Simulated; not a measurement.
Crystal: Zr2Cu.

```
CELL_PARAMETERS angstrom
-1.61084 1.61084 5.58908
1.61084 -1.61084 5.58908
1.61084 1.61084 -5.58908
ATOMIC_POSITIONS crystal
Zr 0.65373 0.65373 0.00000
Zr 0.34627 0.34627 0.00000
Cu 0.00000 0.00000 0.00000
```

The cell comes from a database or a generator and needn't be the stable form of this composition.

A run of the program on this cell left the log below. Logs are shortened: lines on timing, memory, paths and dates and some standing lists are left out, and cuts for length are marked.

```text
Warning: RAYON_NUM_THREADS=2 ignored (pool sized by the plan → 2); use --threads N
basis.fft_grid_basis auto: the FFT boxes are laid along the combinations [[1, 0, 1], [0, 1, 1], [0, 0, 1]] of the cell's own vectors, 3.222, 3.222 and 6.036 Å long. The dense box has 24×24×45 points. Along the cell's own vectors, as sized, it would have 45×45×45, 3.52 times as many. Of the 16 symmetry operations that the crystal satisfies within crystal.symmetry.tolerance (time reversal apart; of a slab, those that keep its plane) the dense box along the cell's own vectors carries 16, and the one as laid loses 12 of those. basis.fft_grid_basis: typed keeps the cell's own vectors: state it where this run's energies or levels are differenced outside the engine with another run's, or held beside a run that keeps those vectors.
Engine: dft, aarch64-unknown-linux-gnu
Pseudopotentials: kind: paw
Pseudopotential: Zr, paw, valence charge 12, recommended cutoff 420 eV (normal), Zr.paw
Pseudopotential: Cu, paw, valence charge 19, recommended cutoff 420 eV (normal), Cu.paw
Functional definition: PBE
  parameter kappa = 0.804
  parameter beta = 0.06672455060314922
  exchange = pbe_x(kappa = kappa, mu = beta*pi^2/3)
  correlation = pbe_c(beta = beta)
Crystal: 3 atoms, lattice volume = 58.010 Å³
Basis set: ecut = 420 eV, 1111 PW (Γ), FFT grids on a1+a3, a2+a3, a3, exchange–correlation on 48×48×90 points (8 copies of the dense FFT grid, shifted against one another)
Bands: 26, of which v1, the nominal top of the filled ones, is band 22 counted from 1 (21 counted from 0)
Symmetry: 16 space group operations
Space group: I4/mmm (ITA 139), of the structure as read, at distance tolerance 3.9e-5 Å
k-points: 163 of 1728
Non-local potential: Zr, projectors of the file, l = 0: 3, l = 1: 2, l = 2: 2, l = 3: 2
Non-local potential: Cu, projectors of the file, l = 0: 3, l = 1: 2, l = 2: 3, l = 3: 1
PAW form: soft (Blöchl's): semilocal exchange-correlation on the pseudo side does not see the compensation charge
PAW one-centre angular grid: Zr, 590 points (default); XC on 64 Gauss nodes
PAW one-centre angular grid: Cu, 590 points (default); XC on 64 Gauss nodes
Initial density: superposition of atomic densities (neutral atoms: chi_scale 0, normalization atom), corrected by the library's trained network
Initial wavefunctions: pseudopotential atomic-orbital guess
Functional: x = pbe(κ = 0.804, μ = 0.2195149727645171), c = pbe(β = 0.06672455060314922)
SCF iter   1: F=—  HF=-14993.290152 eV  |F-HF|=—  |Δ(HF+E_count)|=         —  Δρ=4.74e-3  dr2=1.86e-2  ethr=1.77e-3  ⟨swp⟩=3.9  Hψ=14483  notcnv=0
preconditioner: auto → Kerker (q_TF=auto, 2.595 Å⁻¹)  [metal: Δε(μ)=0.006 eV  Ē_g=4.107 eV  σ=0.050 eV  W_gap=0.03  n_scr=20 (ndim 8)  ℏωp=21.3 eV  f_vac=0.000  D(μ)=1.95/eV (n_scr^D=12)]
SCF iter   2: F=—  HF=-14993.289364 eV  |F-HF|=—  |Δ(HF+E_count)|=   7.89e-4  Δρ=2.75e-3  dr2=7.02e-3  ethr=4.33e-5  ⟨swp⟩=1.2  Hψ=5594  notcnv=0
SCF iter   3: F=—  HF=-14993.288871 eV  |F-HF|=—  |Δ(HF+E_count)|=   4.93e-4  Δρ=1.06e-3  dr2=6.45e-4  ethr=1.63e-5  ⟨swp⟩=2.2  Hψ=5952  notcnv=0
SCF iter   4: F=—  HF=-14993.288759 eV  |F-HF|=—  |Δ(HF+E_count)|=   1.11e-4  Δρ=3.70e-4  dr2=5.72e-5  ethr=1.50e-6  ⟨swp⟩=2.0  Hψ=5899  notcnv=0
SCF iter   5: F=—  HF=-14993.288752 eV  |F-HF|=—  |Δ(HF+E_count)|=   7.44e-6  Δρ=6.94e-5  dr2=2.59e-6  ethr=1.33e-7  ⟨swp⟩=2.0  Hψ=6247  notcnv=0
SCF iter   6: F=—  HF=-14993.288752 eV  |F-HF|=—  |Δ(HF+E_count)|=   9.60e-8  Δρ=1.91e-5  dr2=2.00e-7  ethr=6.02e-9  ⟨swp⟩=2.1  Hψ=5883  notcnv=0
SCF iter   7: F=-14993.288752 eV  HF=-14993.288752 eV  |F-HF|=1.22e-8  |Δ(HF+E_count)|=   2.68e-8  Δρ=3.60e-6  dr2=7.31e-9  ethr=2.33e-10  ⟨swp⟩=4.0  Hψ=14684  notcnv=0
SCF 1 converged in 7 iterations: F = -14993.288752 eV  dr2 = 7.31e-9
  greatest PAW one-centre occupation: 1.000 electrons in one spin orbital (limit 2), on the Cu atom at site 2 (counted from 0), in its partial waves of l = 0
SCF converged after 7 iterations
Free energy (F): -14993.288752 eV
Harris-Foulkes:  -14993.288752 eV  (|F-HF|=1.22e-8)
Internal energy: -14993.272860 eV  (E = F + TS)
E sigma→0 (E₀):  -14993.280806 eV
Entropy (-TS):   -0.015892 eV (-5.297 meV/atom)
Fermi energy:    14.704416 eV
--- Per-component energies (eV) ---
  E_band       = -584.554953
  E_kinetic    = 965.426391
  E_local      = -6452.132814  (includes V_loc(G=0)·N_el)
  E_nonlocal   = 545.808815
  E_hartree    = 2730.374690
  E_xc         = -413.115919
  E_vxc        = -497.702727  (∫ρ·V_xc dr)
  E_paw        = -7567.613402  (= ΣΔE_a)
  E_vpaw       = -606.711019  (= ΣTr[D̂ρ^β])
  E_aug_tail   = 0.000324  (compensation charges beyond the density's cutoff)
  E_ewald      = -4802.020944
  E_smearing   = -0.015892  (= −TS)
  E_closure    = 0.000000  (closes the sum)
  Σ components = -14993.288752   (vs F -14993.288752, Δ=0.00e0)
--- Forces (eV/Å), atoms counted from 1 ---
  atom   1  Zr     0.00000000     0.00000000     0.06310046
  atom   2  Zr     0.00000000     0.00000000    -0.06310046
  atom   3  Cu    -0.00000000     0.00000000     0.00000000
  max |Σ_I F_I| component: 1.39e-17 eV/Å
--- Stress (GPa, compression-positive) ---
        0.847815       0.000000      -0.000000
        0.000000       0.847815       0.000000
        0.000000       0.000000       0.823343
  P = ⅓ Tr σ = 0.8397 GPa (8.397 kbar)
--- Band table (eV; the first three rows and the last of 163) ---
  k-point 0: bands = ["-98.3295", "-55.7107", "-55.7107", "-55.6429", "-34.1348", "-34.0045", "-12.4523", "-11.9783", "-11.9783", "-11.8031", "-11.7689", "-11.7689", "7.9266", "10.8851", "10.9910", "11.5509", "11.5949", "11.5949", "11.6960", "12.9750", "14.3113", "15.0278", "16.6263", "16.6263", "16.7420", "17.3726"]
  k-point 1: bands = ["-98.3295", "-55.7109", "-55.7109", "-55.6429", "-34.1248", "-34.0026", "-12.4380", "-12.0252", "-12.0129", "-11.8123", "-11.7943", "-11.7781", "8.1846", "10.9308", "11.0620", "11.4509", "11.5499", "11.6535", "11.9487", "13.1690", "14.1415", "15.0585", "16.1372", "16.3005", "16.4942", "17.3399"]
  k-point 2: bands = ["-98.3295", "-55.7114", "-55.7114", "-55.6428", "-34.0977", "-33.9973", "-12.4047", "-12.1062", "-12.1048", "-11.9210", "-11.8632", "-11.7567", "8.8929", "11.0647", "11.2301", "11.3940", "11.4573", "11.5210", "12.6473", "13.6293", "13.7329", "15.0528", "15.8501", "15.8814", "16.2683", "16.6635"]
  k-point 162: bands = ["-98.3295", "-55.7108", "-55.7108", "-55.6429", "-34.1240", "-34.0156", "-12.3056", "-11.9891", "-11.9891", "-11.9612", "-11.7575", "-11.7575", "8.9050", "10.1954", "10.7624", "10.7656", "11.5967", "11.5967", "11.6994", "13.3356", "13.7941", "14.8298", "15.7332", "15.7332", "17.5235", "18.1286"]
```

Problem. What input gives this log?

Solution. Single point with PBE, no spin polarisation. The files as run (others can give the same):

input.yaml
```yaml
crystal:
  lattice:
    - [-1.6108360691, 1.6108360691, 5.5890778568]
    - [1.6108360691, -1.6108360691, 5.5890778568]
    - [1.6108360691, 1.6108360691, -5.5890778568]
  atoms:
    - { symbol: Zr, position: [0.65372506, 0.65372506, 0.0] }
    - { symbol: Zr, position: [0.34627494, 0.34627494, 0.0] }
    - { symbol: Cu, position: [0.0, 0.0, 0.0] }
hamiltonian:
  xc: pbe
  pseudopotentials: { kind: paw }
kpoints:
  mp_grid: { grid: [12, 12, 12] }
scf:
  occupations: { method: fermi_dirac, width: 0.05 }
output:
  forces: true
  stress: true
  eigenvalues: true
```

Potentials or basis: built-in PAW.
Command:
```console
$ dft run input.yaml --threads 2 --pin off --max-ram 5120MiB --backend cpu --events-out ev --progress --plain --runs-dir out
```

Time and hardware: the PBE single point behind this (3 atoms in its input) needed 6.6 s on 2 threads of Arm Neoverse V1, with a peak memory of 0.48 GiB. The host was shared with other jobs. The program was a development build.
